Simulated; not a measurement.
All cells below were computed with r2SCAN (plane-wave PAW, no spin polarisation, atoms fixed as given).

Question: Which of them gave these results: no gap, pressure -1.5 GPa, largest force 0.00 eV/Å, largest positive Bader charge +0.85 e?
A.
YSb (500 eV, 10×10×10 mesh on the cell that ran, as a rule the primitive one, gaussian 0.1164 eV)
Space group Fm-3m (No. 225). a = 5.975 Å, b = 5.975 Å, c = 5.975 Å, α = 90.00°, β = 90.00°, γ = 90.00°
```tsv
atom	site	symmetry	x	y	z
Sb	4b	m-3m	0.5000	0.0000	0.0000
Y	4a	m-3m	0.0000	0.0000	0.0000
```
B.
Li3Au (500 eV, 9×9×9 mesh on the cell that ran, as a rule the primitive one, fermi-dirac 0.1 eV)
```
Li Au
1.0
     0.00000    3.17750    3.17750
     3.17750    0.00000    3.17750
     3.17750    3.17750    0.00000
Li Au
3 1
Direct
  0.50000 0.50000 0.50000
  0.25000 0.25000 0.25000
  0.75000 0.75000 0.75000
  0.00000 0.00000 0.00000
```
C.
LuBi2IO4 (500 eV, 7×7×3 mesh on the cell that ran, as a rule the primitive one, fermi-dirac 0.1 eV)
```
Bi I O Lu
1.0
     3.90296    0.00000    0.00000
     0.00000    3.90296    0.00000
     0.00000    0.00000    9.62209
Bi I O Lu
2 1 4 1
Direct
  0.50000 0.50000 0.74280
  0.50000 0.50000 0.25720
  0.00000 0.00000 0.50000
  0.50000 0.00000 0.86000
  0.00000 0.50000 0.86000
  0.50000 0.00000 0.14000
  0.00000 0.50000 0.14000
  0.00000 0.00000 0.00000
```

Answer: B. The others gave YSb: no gap, 9.2 GPa; LuBi2IO4: gap 1.99 eV, -2.2 GPa.

Origins: YSb, a known structure type with other elements, at an estimated volume; Li3Au, a known structure type with other elements, at an estimated volume; LuBi2IO4, a database entry at a rescaled volume. Caveats for one or more cells: no spin-orbit coupling, which can shift this gap by tenths of an eV.

Run times: 3 timed runs behind this (inputs of 2 to 8 atoms) took 14 to 73 s of wall time each, on one thread (processor not recorded). The program was a development build.
